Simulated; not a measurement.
## ScIn$_{3}$: pressure against volume

ScIn$_{3}$, Pm-3m, a = 4.493 Å. The structure is a COD entry; whether it is the stable form wasn't checked. The program: r2SCAN, PAW, 500 eV, Γ-centred 10×10×10 mesh on 4 atoms, Gaussian smearing 0.10 eV; no spin polarisation. Symmetry fixes shape and atoms, so the cell is only scaled; pressure is positive in compression.

```tsv
V (Å³/atom)	P (GPa)
19.948	10.96
20.628	7.49
21.309	4.59
21.989	2.10
22.669	-0.03
23.349	?
24.029	-3.34
24.936	-4.99
```

Task: Take V0 = 22.669 Å³/atom, count pressures from its P0 = -0.03 GPa, fit the third-order Birch–Murnaghan form to the other rows, and predict the missing pressure.

Result: With the Eulerian strain f = ½[(V0/V)^(2/3) − 1] and y = (P − P0)/[3f(1 + 2f)^(5/2)], the form is the line y = B0 + 1.5 B0 (B0′ − 4) f. Rows (f, y): 0.04449, 66.5; 0.03246, 66.0; 0.02105, 66.0; 0.01026, 65.8; -0.01905, 63.8; -0.03078, 63.0. Means f = 0.009738, y = 65.183; Σ(Δf)² = 0.004323, ΣΔfΔy = 0.2022; the slope is their ratio. y = 64.73 + 46.77 f GPa, so B0 = 64.7 GPa and B0′ = 4 + 2 × (46.77)/(3 × 64.73) = 4.48. At V = 23.349, f = -0.00976, y = 64.27 and P = -1.82 GPa. The run gave -1.83 GPa, so the fit is 0.01 GPa too high, within the rms miss on the fitted rows (0.03 GPa).

Wall-clock times with 4 atoms in the input, where recorded: r2SCAN single point (7 runs), 14 to 20 s each; r2SCAN cell relaxation, 80 s. They ran on one thread of Arm Neoverse V2. The times give a sense of scale, and aren't a controlled comparison. The hosts were shared, so the times are rough. The program was a development build.
